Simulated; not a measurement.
# Ba2HN (R-3m): reference runs

Reference runs on Ba2HN: the cell as given and a disturbed copy, and energy against volume gives the equilibrium volume and stiffness.

All numbers are computed with an electronic-structure code; they aren't measurements. Logs are shortened: lines on timing, memory, paths and dates and some standing lists are left out, and cuts for length are marked.

## (1) Starting point

It takes space group R-3m (No. 166, trigonal). The conventional cell has a = 4.026 Å, b = 4.026 Å, c = 20.493 Å, α = 90.00°, β = 90.00°, γ = 120.00°. Ba (site symmetry 3m) has 3 N at 2.77 Å and 3 H at 3.01 Å as nearest neighbours. N (site symmetry -3m) has 6 Ba at 2.77 Å as nearest neighbours. H (site symmetry -3m) has 6 Ba at 3.01 Å as nearest neighbours.

## (2) Single point, PBE

input.yaml

```yaml
crystal:
  lattice:
    - [2.013, 1.1622060919, 6.831]
    - [-2.013, 1.1622060919, 6.831]
    - [0.0, -2.3244121838, 6.831]
  atoms:
    - { symbol: Ba, position: [0.75996, 0.75996, 0.75996] }
    - { symbol: Ba, position: [0.24004, 0.24004, 0.24004] }
    - { symbol: "N", position: [0.5, 0.5, 0.5] }
    - { symbol: H, position: [0.0, 0.0, 0.0] }
hamiltonian:
  xc: pbe
  pseudopotentials: { kind: paw }
kpoints:
  mp_grid: { grid: [8, 8, 8] }
scf:
  occupations: { method: fermi_dirac, width: 0.05 }
output:
  forces: true
  stress: true
  eigenvalues: true
```

Potentials or basis: built-in PAW.

On the command line:

```bash
$ dft run input.yaml --threads 2 --pin off --max-ram 5120MiB --backend cpu --events-out ev --progress --plain --runs-dir out
```

Output:

```text
Warning: RAYON_NUM_THREADS=2 ignored (pool sized by the plan → 2); use --threads N
basis.fft_grid_basis auto: the FFT boxes are laid along the combinations [[1, 0, -1], [0, 1, -1], [0, 0, 1]] of the cell's own vectors, 4.026, 4.026 and 7.216 Å long. The dense box has 27×27×50 points. Along the cell's own vectors, as sized, it would have 50×50×50, 3.43 times as many. Of the 12 symmetry operations that the crystal satisfies within crystal.symmetry.tolerance (time reversal apart; of a slab, those that keep its plane) the dense box along the cell's own vectors carries 12, and the one as laid loses 8 of those. basis.fft_grid_basis: typed keeps the cell's own vectors: state it where this run's energies or levels are differenced outside the engine with another run's, or held beside a run that keeps those vectors.
Engine: dft, aarch64-unknown-linux-gnu
Pseudopotentials: kind: paw
Pseudopotential: Ba, paw, valence charge 10, recommended cutoff 420 eV (normal), Ba.paw
Pseudopotential: N, paw, valence charge 5, recommended cutoff 420 eV (normal), N.paw
Pseudopotential: H, paw, valence charge 1, recommended cutoff 420 eV (normal), H.paw
Functional definition: PBE
  parameter kappa = 0.804
  parameter beta = 0.06672455060314922
  exchange = pbe_x(kappa = kappa, mu = beta*pi^2/3)
  correlation = pbe_c(beta = beta)
Crystal: 4 atoms, lattice volume = 95.888 Å³
Basis set: ecut = 420 eV, 1895 PW (Γ), FFT grids on a1−a3, a2−a3, a3, exchange–correlation on 54×54×100 points (8 copies of the dense FFT grid, shifted against one another)
Bands: 17, of which v1, the nominal top of the filled ones, is band 13 counted from 1 (12 counted from 0)
Symmetry: 12 space group operations
Space group: R-3m (ITA 166), of the structure as read, at distance tolerance 4.6e-5 Å
k-points: 65 of 512
Non-local potential: Ba, projectors of the file, l = 0: 3, l = 1: 2, l = 2: 2, l = 3: 2
Non-local potential: N, projectors of the file, l = 0: 2, l = 1: 2, l = 2: 1
Non-local potential: H, projectors of the file, l = 0: 2, l = 1: 1
PAW form: soft (Blöchl's): semilocal exchange-correlation on the pseudo side does not see the compensation charge
PAW one-centre angular grid: Ba, 194 points (default); XC on 64 Gauss nodes
PAW one-centre angular grid: N, 110 points (default); XC on 64 Gauss nodes
PAW one-centre angular grid: H, 110 points (default); XC on 64 Gauss nodes
Initial density: superposition of atomic densities (neutral atoms: chi_scale 0, normalization atom), corrected by the library's trained network
Initial wavefunctions: pseudopotential atomic-orbital guess
Functional: x = pbe(κ = 0.804, μ = 0.2195149727645171), c = pbe(β = 0.06672455060314922)
SCF iter   1: F=—  HF=-12300.989356 eV  |F-HF|=—  |Δ(HF+E_count)|=         —  Δρ=1.47e-3  dr2=2.01e-3  ethr=1.77e-3  ⟨swp⟩=7.0  Hψ=6827  notcnv=0
preconditioner: auto → Resta (q_TF=auto, 2.195 Å⁻¹)  ε∞=3.7  [insulator: Δε(μ)=1.080 eV  Ē_g=10.909 eV  σ=0.050 eV  W_gap=1.00  n_scr=22 (ndim 8)  ℏωp=17.8 eV  f_vac=0.000  D(μ)=0.00/eV (n_scr^D=0)  ε∞_Penn≈3.7]
SCF iter   2: F=—  HF=-12300.989581 eV  |F-HF|=—  |Δ(HF+E_count)|=   2.25e-4  Δρ=8.16e-4  dr2=1.10e-3  ethr=7.72e-6  ⟨swp⟩=2.1  Hψ=2313  notcnv=0
SCF iter   3: F=—  HF=-12300.989698 eV  |F-HF|=—  |Δ(HF+E_count)|=   1.17e-4  Δρ=5.63e-4  dr2=3.73e-4  ethr=4.22e-6  ⟨swp⟩=2.0  Hψ=1365  notcnv=0
SCF iter   4: F=—  HF=-12300.989773 eV  |F-HF|=—  |Δ(HF+E_count)|=   7.56e-5  Δρ=2.72e-4  dr2=7.93e-5  ethr=1.43e-6  ⟨swp⟩=2.0  Hψ=1430  notcnv=0
SCF iter   5: F=—  HF=-12300.989794 eV  |F-HF|=—  |Δ(HF+E_count)|=   2.12e-5  Δρ=1.01e-4  dr2=1.13e-5  ethr=3.05e-7  ⟨swp⟩=2.0  Hψ=1321  notcnv=0
SCF iter   6: F=—  HF=-12300.989799 eV  |F-HF|=—  |Δ(HF+E_count)|=   4.49e-6  Δρ=1.43e-5  dr2=2.09e-7  ethr=4.35e-8  ⟨swp⟩=2.3  Hψ=1743  notcnv=0
SCF iter   7: F=-12300.989799 eV  HF=-12300.989799 eV  |F-HF|=4.63e-9  |Δ(HF+E_count)|=   2.68e-7  Δρ=2.42e-6  dr2=8.46e-9  ethr=3.85e-10  ⟨swp⟩=5.9  Hψ=5312  notcnv=0
SCF 1 converged in 7 iterations: F = -12300.989799 eV  dr2 = 8.46e-9
SCF converged after 7 iterations
Free energy (F): -12300.989799 eV
Harris-Foulkes:  -12300.989799 eV  (|F-HF|=4.63e-9)
Internal energy: -12300.989798 eV  (E = F + TS)
E sigma→0 (E₀):  -12300.989798 eV
Entropy (-TS):   -0.000001 eV (-0.000 meV/atom)
Fermi energy:    8.384250 eV
--- Per-component energies (eV) ---
  E_band       = -79.852310
  E_kinetic    = 479.437139
  E_local      = -901.942534  (includes V_loc(G=0)·N_el)
  E_nonlocal   = 161.511893
  E_hartree    = 316.289796
  E_xc         = -406.641427
  E_vxc        = -361.124021  (∫ρ·V_xc dr)
  E_paw        = -10578.728585  (= ΣΔE_a)
  E_vpaw       = -90.313886  (= ΣTr[D̂ρ^β])
  E_aug_tail   = -0.001006  (compensation charges beyond the density's cutoff)
  E_ewald      = -1370.915073
  E_smearing   = -0.000001  (= −TS)
  E_closure    = 0.000000  (closes the sum)
  Σ components = -12300.989799   (vs F -12300.989799, Δ=0.00e0)
--- Forces (eV/Å), atoms counted from 1 ---
  atom   1  Ba     0.00000000    -0.00000000     0.06877440
  atom   2  Ba     0.00000000     0.00000000    -0.06877440
  atom   3  N     -0.00000000     0.00000000     0.00000000
  atom   4  H     -0.00000000    -0.00000000     0.00000000
  max |Σ_I F_I| component: 2.78e-17 eV/Å
--- Stress (GPa, compression-positive) ---
        0.076565       0.000000       0.000000
        0.000000       0.076565       0.000000
        0.000000       0.000000       0.405123
  P = ⅓ Tr σ = 0.1861 GPa (1.861 kbar)
--- Band table (eV; the first three rows and the last of 65) ---
  k-point 0: bands = ["-19.1675", "-18.9939", "-5.6589", "-3.9632", "-3.9632", "-3.8768", "-3.8382", "-3.8382", "-2.1945", "4.8536", "6.2973", "7.1278", "7.1278", "10.9341", "11.0723", "11.3567", "11.3567"]
  k-point 1: bands = ["-19.1456", "-18.9845", "-5.6078", "-4.1657", "-4.0529", "-4.0115", "-3.8777", "-3.8594", "-2.0765", "4.8430", "6.5391", "7.1987", "7.2996", "10.4638", "11.0038", "11.2528", "11.5161"]
  k-point 2: bands = ["-19.0897", "-18.9639", "-5.5341", "-4.5632", "-4.3660", "-4.1177", "-3.9361", "-3.9175", "-1.9849", "5.0014", "6.9549", "7.3382", "7.3773", "9.8922", "10.4920", "11.1650", "11.9025"]
  k-point 64: bands = ["-19.1443", "-19.0184", "-5.4708", "-4.2381", "-3.9421", "-3.9421", "-3.8603", "-3.8603", "-2.0270", "4.7775", "6.8776", "7.1541", "7.1541", "9.4796", "11.1564", "11.4934", "11.4934"]
```

Run time: 3.2 s. Hardware: 2 threads of Arm Neoverse V1, shared host; peak memory 0.4 GiB.

Results:

| Item | Value |
| --- | --- |
| Free energy | -12300.9898 eV |
| Pressure | 0.2 GPa |
| Largest force | 0.069 eV/Å |
| Band gap on the k mesh | 1.08 eV, indirect (least direct gap 1.38 eV) |

Forces in eV/Å, atoms in the order of the input:
```
Ba   0.000  0.000  0.069
Ba   0.000  0.000 -0.069
N    0.000  0.000  0.000
H    0.000  0.000  0.000
```

Caveat: spin-orbit coupling is left out, which moves the levels of the heavy elements. A k mesh can miss the band edges.

## (3) Single point, PBE (atoms moved at random, drawn with an rms of 0.05 Å)

input.yaml

```yaml
crystal:
  lattice:
    - [2.013, 1.1622060919, 6.831]
    - [-2.013, 1.1622060919, 6.831]
    - [0.0, -2.3244121838, 6.831]
  atoms:
    - { symbol: Ba, position: [0.75494, 0.765121, 0.763962] }
    - { symbol: Ba, position: [0.235749, 0.24815, 0.23807] }
    - { symbol: "N", position: [0.498606, 0.49463, 0.503699] }
    - { symbol: H, position: [0.00677, 0.006665, -0.00681] }
hamiltonian:
  xc: pbe
  pseudopotentials: { kind: paw }
kpoints:
  mp_grid: { grid: [8, 8, 8] }
scf:
  occupations: { method: fermi_dirac, width: 0.05 }
output:
  forces: true
  stress: true
  eigenvalues: true
  write_density: true
  write_potential: true
  elf: true
  volumetric_format: npy
```

Potentials or basis: built-in PAW.

On the command line:

```bash
$ dft run input.yaml --threads 2 --pin off --max-ram 5120MiB --backend cpu --events-out ev --progress --plain --runs-dir out
```

Output:

```text
Warning: RAYON_NUM_THREADS=2 ignored (pool sized by the plan → 2); use --threads N
basis.fft_grid_basis auto: the FFT boxes are laid along the combinations [[1, -1, 0], [0, 1, 0], [0, -1, 1]] of the cell's own vectors, 4.026, 7.216 and 4.026 Å long. The dense box has 27×50×27 points. Along the cell's own vectors, as sized, it would have 50×50×50, 3.43 times as many. basis.fft_grid_basis: typed keeps the cell's own vectors: state it where this run's energies or levels are differenced outside the engine with another run's, or held beside a run that keeps those vectors. Those combinations have planes normal to reciprocal vector 3, as the cell's own vectors have. Each planar average written beside output.write_density, output.write_potential has a row for each plane of the box: 27. The volumetric files lie along those combinations, not along the cell's own vectors: a cube or XSF file states them, and fields.json those of NumPy files.
[... 10 set-up lines as earlier in the session ...]
Crystal: 4 atoms, lattice volume = 95.888 Å³
Basis set: ecut = 420 eV, 1895 PW (Γ), FFT grids on a1−a2, a2, −a2+a3, exchange–correlation on 54×100×54 points (8 copies of the dense FFT grid, shifted against one another)
Bands: 17, of which v1, the nominal top of the filled ones, is band 13 counted from 1 (12 counted from 0)
Symmetry: 1 space group operations
[... 24 lines left out ...]
Harris-Foulkes:  -12300.982158 eV  (|F-HF|=6.97e-9)
Internal energy: -12300.982156 eV  (E = F + TS)
E sigma→0 (E₀):  -12300.982157 eV
Entropy (-TS):   -0.000001 eV (-0.000 meV/atom)
Fermi energy:    8.381543 eV
--- Per-component energies (eV) ---
  E_band       = -79.896383
  E_kinetic    = 479.623061
  E_local      = -907.826700  (includes V_loc(G=0)·N_el)
  E_nonlocal   = 161.539776
  E_hartree    = 319.151663
  E_xc         = -406.697475
  E_vxc        = -361.199530  (∫ρ·V_xc dr)
  E_paw        = -10578.749301  (= ΣΔE_a)
  E_vpaw       = -90.335224  (= ΣTr[D̂ρ^β])
  E_aug_tail   = -0.001006  (compensation charges beyond the density's cutoff)
  E_ewald      = -1368.022173
  E_smearing   = -0.000001  (= −TS)
  E_closure    = 0.000000  (closes the sum)
  Σ components = -12300.982158   (vs F -12300.982158, Δ=0.00e0)
--- Forces (eV/Å), atoms counted from 1 ---
  atom   1  Ba     0.00722665     0.01389501    -0.11035773
  atom   2  Ba    -0.00101898    -0.01082769    -0.07775537
  atom   3  N     -0.00801849     0.02971311     0.28482561
  atom   4  H      0.00180977    -0.03277943    -0.09672805
  max |Σ_I F_I| component: 1.55e-5 eV/Å
--- Stress (GPa, compression-positive) ---
        0.249266      -0.028206      -0.016056
       -0.028206       0.160157      -0.048106
       -0.016056      -0.048106       0.670793
  P = ⅓ Tr σ = 0.3601 GPa (3.601 kbar)
--- Band table (eV; the first three rows and the last of 260) ---
  k-point 0: bands = ["-19.2177", "-18.9378", "-5.6736", "-4.0304", "-4.0173", "-3.8729", "-3.7780", "-3.7709", "-2.1936", "4.8660", "6.2800", "7.0941", "7.0997", "10.8458", "11.1699", "11.3348", "11.3569"]
  k-point 1: bands = ["-19.1982", "-18.9259", "-5.6239", "-4.2211", "-4.0720", "-3.9959", "-3.8731", "-3.7988", "-2.0708", "4.8535", "6.5215", "7.1723", "7.2756", "10.4371", "11.0057", "11.2765", "11.5093"]
  k-point 2: bands = ["-19.1502", "-18.8971", "-5.5547", "-4.5996", "-4.3342", "-4.1694", "-3.9276", "-3.8660", "-1.9739", "5.0129", "6.9394", "7.3179", "7.3739", "9.8676", "10.4981", "11.1869", "11.8983"]
  k-point 259: bands = ["-19.2050", "-18.9518", "-5.4919", "-4.2247", "-4.0218", "-4.0082", "-3.7880", "-3.7805", "-2.0305", "4.7928", "6.8529", "7.1190", "7.1254", "9.4899", "11.1427", "11.4681", "11.5022"]
```

v_z.tsv:

```text
# z_ang	v_es[eV]	v_tot[eV]
# format = dft-planar-average/11
# xc	pbe
# density_cutoff_ev	1680
# datasets	Ba=:simpson_from_first_knot:soft	N=:simpson_from_first_knot:soft	H=:simpson_from_first_knot:soft
# lattice	2.013000000	1.162206092	6.831000000
# lattice	-2.013000000	1.162206092	6.831000000
# lattice	0.000000000	-2.324412184	6.831000000
# sites	4
# site	56	-0.020494353	-0.009138427	15.602161113
# site	56	-0.024963213	0.009017557	4.931770239
# site	7	0.008003688	-0.016459163	10.225562985
# site	1	0.000211365	0.031443486	0.045255375
0.000000	3.725237e0	-5.039828e0
0.267246	3.859886e0	-4.891522e0
0.534492	4.071518e0	-4.666522e0
0.801738	4.211120e0	-4.523019e0
1.068984	4.195905e0	-4.561231e0
1.336230	4.165170e0	-4.639405e0
[... 19 lines left out ...]
6.681148	3.993196e0	-4.797570e0
6.948394	3.797603e0	-4.982389e0
```

It took 28 s on 2 threads of Arm Neoverse V1, shared host; peak memory 0.63 GiB.

What came out:

| Item | Value |
| --- | --- |
| Free energy | -12300.9822 eV |
| Pressure | 0.4 GPa |
| Largest force | 0.286 eV/Å |
| Band gap on the k mesh | 1.07 eV, indirect (least direct gap 1.36 eV) |

Forces on the atoms (eV/Å):
```
Ba   0.007  0.014 -0.110
Ba  -0.001 -0.011 -0.078
N   -0.008  0.030  0.285
H    0.002 -0.033 -0.097
```

Levels at points of the mesh, in eV from the valence-band top:
| k point | band 10 | band 11 | band 12 | band 13 | band 14 | band 15 | band 16 | band 17 |
| --- | --- | --- | --- | --- | --- | --- | --- | --- |
| (0.00, 0.00, 0.00) | -2.94 | -1.53 | -0.71 | -0.71 | 3.04 | 3.36 | 3.53 | 3.55 |
| (0.00, 0.00, -0.50) | -2.56 | -0.77 | -0.36 | -0.01 | 1.37 | 2.51 | 3.20 | 4.34 |
| (0.00, -0.50, 0.00) | -2.57 | -0.79 | -0.37 | -0.02 | 1.40 | 2.52 | 3.21 | 4.31 |
| (0.00, -0.50, -0.50) | -2.39 | -1.23 | -0.45 | -0.30 | 1.08 | 2.54 | 3.98 | 4.73 |
| (-0.50, 0.00, 0.00) | -2.57 | -0.79 | -0.37 | -0.02 | 1.39 | 2.51 | 3.22 | 4.32 |
| (-0.50, 0.00, -0.50) | -2.39 | -1.24 | -0.45 | -0.30 | 1.08 | 2.54 | 3.99 | 4.74 |
| (-0.50, -0.50, 0.00) | -2.38 | -1.23 | -0.44 | -0.29 | 1.07 | 2.53 | 3.96 | 4.72 |
| (-0.50, -0.50, -0.50) | -3.01 | -0.95 | -0.69 | -0.68 | 1.68 | 3.34 | 3.66 | 3.70 |

Caveat: spin-orbit coupling is left out, which moves the levels of the heavy elements. A k mesh can miss the band edges.

## (4) Single point, PBE, 22.53 Å³/atom (volume scaled by 0.94)

input.yaml

```yaml
crystal:
  lattice:
    - [1.9719068368, 1.1384809431, 6.6915527086]
    - [-1.9719068368, 1.1384809431, 6.6915527086]
    - [0.0, -2.2769618862, 6.6915527086]
  atoms:
    - { symbol: Ba, position: [0.75996, 0.75996, 0.75996] }
    - { symbol: Ba, position: [0.24004, 0.24004, 0.24004] }
    - { symbol: "N", position: [0.5, 0.5, 0.5] }
    - { symbol: H, position: [0.0, 0.0, 0.0] }
hamiltonian:
  xc: pbe
  pseudopotentials: { kind: paw }
kpoints:
  mp_grid: { grid: [8, 8, 8] }
scf:
  occupations: { method: fermi_dirac, width: 0.05 }
output:
  forces: true
  stress: true
  eigenvalues: true
  write_density: true
  write_potential: true
  elf: true
  volumetric_format: npy
```

On the command line:

```bash
$ dft run input.yaml --threads 2 --pin off --max-ram 5120MiB --backend cpu --events-out ev --progress --plain --runs-dir out
```

It took 4.2 s on 2 threads of Arm Neoverse V1, shared host; peak memory 0.4 GiB.

It converged, with:

* Free energy: -12300.9291 eV
* Pressure: 3.4 GPa
* Largest force: 0.298 eV/Å
* Band gap on the k mesh: 0.95 eV, indirect (least direct gap 1.35 eV)

Caveat: spin-orbit coupling is left out, which moves the levels of the heavy elements.

## (5) Single point, PBE, 23.01 Å³/atom (volume scaled by 0.96)

input.yaml: that of step 4 with these lines changed.

```diff
@@ -2,5 +2,5 @@
   lattice:
-    - [1.9719068368, 1.1384809431, 6.6915527086]
-    - [-1.9719068368, 1.1384809431, 6.6915527086]
-    - [0.0, -2.2769618862, 6.6915527086]
+    - [1.9857939623, 1.1464986787, 6.7386778719]
+    - [-1.9857939623, 1.1464986787, 6.7386778719]
+    - [0.0, -2.2929973574, 6.7386778719]
   atoms:
```

On the command line:

```bash
$ dft run input.yaml --threads 2 --pin off --max-ram 5120MiB --backend cpu --events-out ev --progress --plain --runs-dir out
```

Wall time 4.1 s (2 threads of Arm Neoverse V1, shared host); peak memory 0.4 GiB.

Results (log left out):

```yaml
Free_energy: -12300.9622 eV
Pressure: 2.2 GPa
Largest_force: 0.167 eV/Å
Band_gap_on_the_k_mesh: 1.00 eV, indirect (least direct gap 1.36 eV)
```

Caveat: spin-orbit coupling is left out, which moves the levels of the heavy elements.

## (6) Single point, PBE, 23.49 Å³/atom (volume scaled by 0.98)

input.yaml: that of step 5 with these lines changed.

```diff
@@ -2,5 +2,5 @@
   lattice:
-    - [1.9857939623, 1.1464986787, 6.7386778719]
-    - [-1.9857939623, 1.1464986787, 6.7386778719]
-    - [0.0, -2.2929973574, 6.7386778719]
+    - [1.9994895258, 1.154405816, 6.785152981]
+    - [-1.9994895258, 1.154405816, 6.785152981]
+    - [0.0, -2.308811632, 6.785152981]
   atoms:
```

Potentials or basis: built-in PAW.

On the command line:

```bash
$ dft run input.yaml --threads 2 --pin off --max-ram 5120MiB --backend cpu --events-out ev --progress --plain --runs-dir out
```

Wall time 4.2 s (2 threads of Arm Neoverse V1, shared host); peak memory 0.4 GiB.

Results (log left out):

```
Free energy            : -12300.9820 eV
Pressure               : 1.1 GPa
Largest force          : 0.045 eV/Å
Band gap on the k mesh : 1.04 eV, indirect (least direct gap 1.37 eV)
```

Caveat: spin-orbit coupling is left out, which moves the levels of the heavy elements.

## (7) Single point, PBE, 23.97 Å³/atom

input.yaml: that of step 6 with these lines changed.

```diff
@@ -2,5 +2,5 @@
   lattice:
-    - [1.9994895258, 1.154405816, 6.785152981]
-    - [-1.9994895258, 1.154405816, 6.785152981]
-    - [0.0, -2.308811632, 6.785152981]
+    - [2.013, 1.1622060919, 6.831]
+    - [-2.013, 1.1622060919, 6.831]
+    - [0.0, -2.3244121838, 6.831]
   atoms:
@@ -21,5 +21 @@
   eigenvalues: true
-  write_density: true
-  write_potential: true
-  elf: true
-  volumetric_format: npy
```

On the command line:

```bash
$ dft run input.yaml --threads 2 --pin off --max-ram 5120MiB --backend cpu --events-out ev --progress --plain --runs-dir out
```

It took 3.2 s on 2 threads of Arm Neoverse V1, shared host; peak memory 0.4 GiB.

It converged, with:

```yaml
Free_energy: -12300.9898 eV
Pressure: 0.2 GPa
Largest_force: 0.069 eV/Å
Band_gap_on_the_k_mesh: 1.08 eV, indirect (least direct gap 1.38 eV)
```

Caveat: spin-orbit coupling is left out, which moves the levels of the heavy elements.

(Continued in part 2 of 2.)
